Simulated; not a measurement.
The system is Ni3Pt.

```
CELL_PARAMETERS angstrom
3.62457 0.00000 0.00000
0.00000 3.62457 0.00000
0.00000 0.00000 3.62457
ATOMIC_POSITIONS crystal
Pt 0.00000 0.00000 0.00000
Ni 0.50000 0.50000 0.00000
Ni 0.00000 0.50000 0.50000
Ni 0.50000 0.00000 0.50000
```

The cell comes from a database or a generator and needn't be the stable form of this composition.

Program: an electronic-structure code. Alike in all runs: task single point; level PBEsol; potentials or basis all-electron LAPW, scalar-relativistic; cell as given; k mesh 7 × 7 × 7; cutoff (eV) 285; smearing fermi-dirac 0.05 eV; basis error allowed 0.002 eV/atom. Hardware: 4 threads of Arm Neoverse V1, on a shared host.

Problem. Order these runs on this cell by their wall time, lowest first.
A. spin off
B. spin collinear, antiferromagnetic start
C. spin collinear, ferromagnetic start

Solution. A (7.5 s), C (16 s), B (37 s).

Caveats: the starting moments weren't kept (some runs).
